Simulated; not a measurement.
## Relaxation: Sr$_{3}$P$_{2}$O$_{8}$

The command:

```bash
dft run input.yaml --threads 2 --pin off --max-ram 4096MiB --backend cpu --events-out ev --progress --plain --runs-dir out
```

input.yaml:

```yaml
crystal:
  lattice:
    - [2.72217805, 1.57165241, 6.66138448]
    - [-2.72217805, 1.57165241, 6.66138448]
    - [0.0, -3.14330482, 6.66138448]
  atoms:
    - { symbol: P, position: [0.4065, 0.4065, 0.4065] }
    - { symbol: P, position: [0.5935, 0.5935, 0.5935] }
    - { symbol: Sr, position: [0.0, 0.0, 0.0] }
    - { symbol: Sr, position: [0.20653, 0.20653, 0.20653] }
    - { symbol: Sr, position: [0.79347, 0.79347, 0.79347] }
    - { symbol: O, position: [0.3296, 0.3296, 0.3296] }
    - { symbol: O, position: [0.6704, 0.6704, 0.6704] }
    - { symbol: O, position: [0.2766, 0.7455, 0.2766] }
    - { symbol: O, position: [0.2766, 0.2766, 0.7455] }
    - { symbol: O, position: [0.7455, 0.2766, 0.2766] }
    - { symbol: O, position: [0.7234, 0.2545, 0.7234] }
    - { symbol: O, position: [0.2545, 0.7234, 0.7234] }
    - { symbol: O, position: [0.7234, 0.7234, 0.2545] }
kpoints:
  mp_grid: { grid: [4, 4, 4], shift: [0, 0, 0] }
magnetization:
  spin_polarized: true
scf:
  occupations: { method: fermi_dirac }
  lower_state_search: "off"
hamiltonian:
  pseudopotentials: { kind: paw }
  xc: r2scan
basis:
  ecutwfc: 500
  fft_grid_basis: typed
relax:
  max_steps: 80
  cell: { p_target: 5.0 }
  f_tol: 0.03
output:
  forces: true
  stress: true
  eigenvalues: true
  populations: true
  elf: true
  write_potential: true
  volumetric_format: npy
  dos:
    e_range: [-12, 8]
    de: 0.05
    projected: { site_lists: { O: [O], P: [P], Sr: [Sr] } }
  bader: false
checkpoint:
  read: saved_state
```

Origin of the cell: a database entry, scaled a little.

The smearing width isn't typed, so it takes its default of 0.1 eV.

The saved state is a converged single point of the same cell.

Excerpt of the output:

```
Warning: crystal.lattice misses the space group found at crystal.symmetry.tolerance 1.0e-5 in a digit that the deck types, which is why this is a warning: making the lattice exact moves one o […]
Pseudopotentials: kind: paw
Pseudopotential: P, paw, valence charge 5, recommended cutoff 500 eV (meta_gga), P.paw
Pseudopotential: Sr, paw, valence charge 10, recommended cutoff 500 eV (meta_gga), Sr.paw
Pseudopotential: O, paw, valence charge 6, recommended cutoff 500 eV (meta_gga), O.paw
Functional definition: r2SCAN
  exchange = r2scan_x(k0 = k0, k1 = k1, a1 = a1)
  correlation = r2scan_c
Crystal: 13 atoms, lattice volume = 170.997 Å³
Basis set: ecut = 500 eV, 4327 PW (Γ), exchange–correlation on 216×216×216 points (64 copies of the dense FFT grid, shifted against one another)
Bands: 57, of which v1, the nominal top of the filled ones, is band 44 counted from 1 (43 counted from 0)
[… 13 lines left out …]
Initial density: read from a saved state, or passed on in memory by an earlier SCF of this step, an earlier step, the calling program or the single point that the run made first
Functional: x = r2scan, c = r2scan; τ floored in thin density (d = 2e-4 eV/Å³)
SCF iter   1: F=-16752.591555 eV  HF=-16752.490766 eV  Δρ=3.34e-3  dr2=4.69e-3  dr2_τ=2.53e-3  dr2_m=0.00e0  M=0.000 μB ∫|m|=0.000 μB
SCF iter   2: F=-16752.594387 eV  HF=-16752.571862 eV  Δρ=2.39e-3  dr2=2.39e-3  dr2_τ=1.58e-3  dr2_m=0.00e0  M=0.000 μB ∫|m|=0.000 μB
SCF iter   3: F=-16752.595380 eV  HF=-16752.595231 eV  Δρ=1.21e-4  dr2=4.38e-5  dr2_τ=8.32e-6  dr2_m=0.00e0  M=0.000 μB ∫|m|=0.000 μB
SCF iter   4: F=-16752.595355 eV  HF=-16752.595338 eV  Δρ=5.42e-5  dr2=7.32e-6  dr2_τ=5.30e-7  dr2_m=0.00e0  M=0.000 μB ∫|m|=0.000 μB
SCF iter   5: F=-16752.595356 eV  HF=-16752.595353 eV  Δρ=2.91e-5  dr2=2.33e-6  dr2_τ=9.73e-8  dr2_m=0.00e0  M=0.000 μB ∫|m|=0.000 μB
SCF iter   6: F=-16752.595357 eV  HF=-16752.595357 eV  Δρ=2.63e-6  dr2=3.56e-8  dr2_τ=6.63e-10  dr2_m=0.00e0  M=0.000 μB ∫|m|=0.000 μB
relax step   1: F+E_penalty+E_count = -16752.595357 eV  Δ(F+E_penalty+E_count) = +0.000e0 eV  max|allowed force component| = 5.950e-1 eV/Å  Δτ_max = 0.0000 Å  P = -4.071 GPa  Ω = 170.997 Å³ […]
relax step   2: F+E_penalty+E_count = -16751.908301 eV  Δ(F+E_penalty+E_count) = +6.871e-1 eV  max|allowed force component| = 1.222e0 eV/Å  Δτ_max = 0.0751 Å  P = +10.876 GPa  Ω = 149.180 Å³ […]
relax step   3: F+E_penalty+E_count = -16752.591139 eV  Δ(F+E_penalty+E_count) = +4.218e-3 eV  max|allowed force component| = 3.628e-1 eV/Å  Δτ_max = 0.0206 Å  P = +2.868 GPa  Ω = 160.486 Å³ […]
relax step   4: F+E_penalty+E_count = -16752.545106 eV  Δ(F+E_penalty+E_count) = +4.603e-2 eV  max|allowed force component| = 2.427e-2 eV/Å  Δτ_max = 0.0095 Å  P = +5.219 GPa  Ω = 158.499 Å³ […]
relax step   5: F+E_penalty+E_count = -16752.552408 eV  Δ(F+E_penalty+E_count) = -7.302e-3 eV  max|allowed force component| = 4.189e-2 eV/Å  Δτ_max = 0.0055 Å  P = +5.059 GPa  Ω = 158.719 Å³ […]
relax step   6: F+E_penalty+E_count = -16752.553854 eV  Δ(F+E_penalty+E_count) = -1.445e-3 eV  max|allowed force component| = 7.069e-2 eV/Å  Δτ_max = 0.0028 Å  P = +4.995 GPa  Ω = 158.765 Å³ […]
relax step   7: F+E_penalty+E_count = -16752.554267 eV  Δ(F+E_penalty+E_count) = -4.136e-4 eV  max|allowed force component| = 3.672e-3 eV/Å  Δτ_max = 0.0016 Å  P = +4.998 GPa  Ω = 158.774 Å³ […]
relax step   8: F+E_penalty+E_count = -16752.548051 eV  Δ(F+E_penalty+E_count) = +6.217e-3 eV  max|allowed force component| = 3.595e-3 eV/Å  Δτ_max = 0.0000 Å  P = +5.030 GPa  Ω = 158.774 Å³  stress off target by 4.00e-2 GPa […]
SCF 8 converged in 7 iterations: F = -16752.548051 eV  dr2 = 5.52e-11
basis re-selected at this cell: Δ(F+E_penalty+E_count) = +6.217e-3 eV, ΔP = +0.032 GPa vs the last step (what re-selecting the basis moved, of the pressure what is left beyond the Pulay corre […]
SCF converged after 7 iterations
Magnetization: 0.0000 μB (44.0000 up, 44.0000 down)
Absolute magnetization: 0.0000 μB (∫|ρ↑−ρ↓|)
Spin contamination: 0.0000 ħ² per cell (⟨S²⟩ above its minimum at these occupations)
Per-site moments (μB) at R_I (Å): [(0.0, 0.630025), (0.0, 0.630025), (0.0, 1.048555), (0.0, 0.993845), (0.0, 0.993845), (0.0, 0.630025), (0.0, 0.630025), (0.0, 0.635755), (0.0, 0.635755), (0. […]
Free energy (F): -16752.548051 eV
Harris-Foulkes:  -16752.548051 eV  (|F-HF|=4.00e-11)
Internal energy: -16752.548051 eV  (E = F + TS)
E sigma→0 (E₀):  -16752.548051 eV
Fermi energy:    10.852093 eV
--- Per-component energies (eV) ---
  E_band       = -248.078978
  E_kinetic    = 2340.347522
  E_local      = -4406.111571  (includes V_loc(G=0)·N_el)
  E_nonlocal   = 1044.144592
  E_hartree    = 1329.728682
  E_xc         = -1212.230876
  E_vxc        = -1535.971159  (∫ρ·V_xc dr)
  E_paw        = -10582.325945  (= ΣΔE_a)
  E_vpaw       = -441.412565  (= ΣTr[D̂ρ^β])
  E_aug_tail   = 0.008519  (compensation charges beyond the density's cutoff)
  E_vtau       = 91.458186  (kinetic-family band-sum trace: ∫τ·v_τ [+ j·A + Jᵃ·Aᵃ] dr)
  E_ewald      = -5265.233652
  E_core_change = -0.875321  (= ΣΔE_core)
  E_smearing   = -0.000000  (= −TS)
  Σ components = -16752.548051   (vs F -16752.548051, Δ=0.00e0)
--- Forces (eV/Å), atoms counted from 1 ---
  atom   1  P      0.000000     0.000000     0.003595
  atom   2  P     -0.000000    -0.000000    -0.003595
  atom   3  Sr     0.000000     0.000000    -0.000000
  atom   4  Sr     0.000000    -0.000000    -0.002679
  atom   5  Sr    -0.000000     0.000000     0.002679
  atom   6  O     -0.000000     0.000000     0.002421
  atom   7  O      0.000000    -0.000000    -0.002421
  atom   8  O     -0.001345     0.000777     0.000268
  atom   9  O      0.000000    -0.001553     0.000268
  atom  10  O      0.001345     0.000777     0.000268
  atom  11  O      0.001345    -0.000777    -0.000268
  atom  12  O     -0.001345    -0.000777    -0.000268
  atom  13  O     -0.000000     0.001553    -0.000268
  max |Σ_I F_I| component: 1.45e-17 eV/Å
--- Stress (GPa, compression-positive) ---
        5.025690       0.000000       0.000000
        0.000000       5.025690      -0.000000
        0.000000      -0.000000       5.039993
  P = ⅓ Tr σ = 5.0305 GPa (50.305 kbar)
--- Relaxed structure (7 steps of the walk, 6 accepted, 1 SCFs on fresh bases) ---
  F+E_penalty+E_count = -16752.548051 eV   max|allowed force component| = 3.595e-3 eV/Å   (the final SCF, on the basis selected at the relaxed cell)
  cell:  # Å, volume = 158.7738 Å³
    - [2.650389, 1.530203, 6.524824]
    - [-2.650389, 1.530203, 6.524824]
    - [0.0, -3.060406, 6.524824]
  atoms:
    - { symbol: P, position: [0.406842, 0.406842, 0.406842] }
    - { symbol: P, position: [0.593158, 0.593158, 0.593158] }
    - { symbol: Sr, position: [0.0, 0.0, 0.0] }
    - { symbol: Sr, position: [0.205730, 0.205730, 0.205730] }
    - { symbol: Sr, position: [0.794270, 0.794270, 0.794270] }
    - { symbol: O, position: [0.328815, 0.328815, 0.328815] }
    - { symbol: O, position: [0.671185, 0.671185, 0.671185] }
    - { symbol: O, position: [0.275980, 0.749273, 0.275980] }
    - { symbol: O, position: [0.275980, 0.275980, 0.749273] }
    - { symbol: O, position: [0.749273, 0.275980, 0.275980] }
    - { symbol: O, position: [0.724020, 0.250727, 0.724020] }
    - { symbol: O, position: [0.250727, 0.724020, 0.724020] }
    - { symbol: O, position: [0.724020, 0.724020, 0.250727] }
--- Löwdin populations: 13 sites ---
  site symbol       q [e]    m [muB]
     0      P      2.8496     0.0000
     1      P      2.8496     0.0000
     2     Sr      8.2496     0.0000
     3     Sr      8.2570     0.0000
     4     Sr      8.2570     0.0000
     5      O      7.0084     0.0000
     6      O      7.0084     0.0000
     7      O      7.0275     0.0000
     8      O      7.0275     0.0000
     9      O      7.0275     0.0000
    10      O      7.0275     0.0000
    11      O      7.0275     0.0000
    12      O      7.0275     0.0000
  spilling = 0.015407 (of n_electrons = 88.000000)
```

The starting structure.

Space group R-3m (No. 166); the run's cell has a = 7.366 Å, b = 7.366 Å, c = 7.366 Å, α = 43.38°, β = 43.38°, γ = 43.38°. Shortest distances: O–P 1.54 Å, O–Sr 2.46 Å, O–O 2.54 Å, P–Sr 3.32 Å, Sr–Sr 3.52 Å.

The relaxed structure.

Space group R-3m (No. 166); the run's cell has a = 7.207 Å, b = 7.207 Å, c = 7.207 Å, α = 43.15°, β = 43.15°, γ = 43.15°. Shortest distances: O–P 1.53 Å, O–Sr 2.41 Å, O–O 2.51 Å, P–Sr 3.24 Å, Sr–Sr 3.42 Å.

```
Enthalpy lowered by     : 25.7 meV/atom
Volume change           : -7.15 %
Final pressure          : 5.03 GPa
Relaxation steps listed : 8
```

Caveats: spin is on but no moment was typed; the relaxation held the start's symmetry, so the end may be a saddle point.

Time: 2.2 min on 2 threads of Arm Neoverse V1 (shared host), peak memory 1.3 GiB, from a saved density.
